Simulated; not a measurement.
Set up this calculation, as the native input.

```yaml
Task: single point
Functional: PBEsol
Potentials_or_basis: built-in PAW
Cutoff: "420 eV (not typed: the program's choice for these potentials)"
k_mesh: 9 × 9 × 8
Occupations: fermi-dirac, width 0.05 eV
Spin: no spin polarisation
```

ZnPt:

```
CELL_PARAMETERS angstrom
2.86400 0.00000 0.00000
0.00000 2.86400 0.00000
0.00000 0.00000 3.51000
ATOMIC_POSITIONS crystal
Pt 0.00000 0.00000 0.00000
Zn 0.50000 0.50000 0.50000
```

The input as run:

input.yaml

```yaml
crystal:
  lattice:
    - [2.864, 0.0, 0.0]
    - [0.0, 2.864, 0.0]
    - [0.0, 0.0, 3.51]
  atoms:
    - { symbol: Pt, position: [0.0, 0.0, 0.0] }
    - { symbol: Zn, position: [0.5, 0.5, 0.5] }
hamiltonian:
  xc: pbesol
  pseudopotentials: { kind: paw }
kpoints:
  mp_grid: { grid: [9, 9, 8] }
scf:
  occupations: { method: fermi_dirac, width: 0.05 }
output:
  forces: true
  stress: true
  eigenvalues: true
  write_density: true
  write_potential: true
  elf: true
  volumetric_format: npy
```

Potentials or basis: built-in PAW.

Launch:

```sh
$ dft run input.yaml --threads 2 --pin off --max-ram 5632MiB --backend cpu --events-out ev --progress --plain --runs-dir out
```

Results of the run:

```
Pressure               : -5.8 GPa
Band gap on the k mesh : none (metal or under the smearing width)
```

Caveat: the PAW data sets come from PBE, with cores solved anew for the run's functional, which leaves a small shift of forces and pressure.

It took 2.1 s on 2 threads of Intel(R) Xeon(R) Platinum 8259CL CPU @ 2.50GHz (Skylake/Cascade Lake), on a shared host, peak memory 0.39 GiB.
